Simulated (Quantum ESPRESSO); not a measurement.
**ThS under changes of volume**

One of the cells (23.389 Å³/atom); the others are scaled copies at fixed shape and fractional positions:

```xyz
2
Lattice="0.0000 2.8598 2.8598 2.8598 0.0000 2.8598 2.8598 2.8598 0.0000" Properties=species:S:1:pos:R:3 pbc="T T T"
Th    0.0000    0.0000    0.0000
S     2.8598    2.8598    2.8598
```

| Item | Value |
| --- | --- |
| Program | Quantum ESPRESSO 7.5 |
| Functional | PBE |
| Potentials or basis | unnamed-code NC SR PBE actinides with PseudoDojo |
| Cutoff | 952 eV |
| Density cutoff | 3810 eV |
| k mesh | 8 × 8 × 8 |
| Occupations | fermi-dirac, width 0.05 eV |
| Spin | no spin polarisation |

```csv
volume (Å³/atom),energy over the lowest point (meV/atom),pressure (GPa)
22.013,?,?
22.472,14.19,5.2
22.931,3.39,2.4
23.389,0.00,0.0
23.848,3.26,-2.2
24.306,12.48,-4.2
```

What does the run at 22.013 Å³/atom give?

Energy over the lowest point 33.25 meV/atom; pressure 8.2 GPa.

Worked out: A Birch-Murnaghan fit of order 3 (a polynomial in V^(-2/3)) to the other rows has its minimum at 23.39 Å³/atom with B0 = V·E''(V) = 118 GPa and B' = 4.4. It gives 33.24 meV/atom at 22.013 Å³/atom, against the run's 33.25, and -dE/dV = 8.2 GPa, against 8.2.

Energies are extrapolated to zero smearing.

Time and hardware: 6 timed runs behind this (PBE single point; inputs of 2 atoms) took 69 to 90 s of wall time each (median 80 s), on 2 threads of Arm Neoverse V1. Launch command: `OMP_NUM_THREADS=2 pw.x -in pw.in > pw.out`. The hosts were shared, so the times are rough.
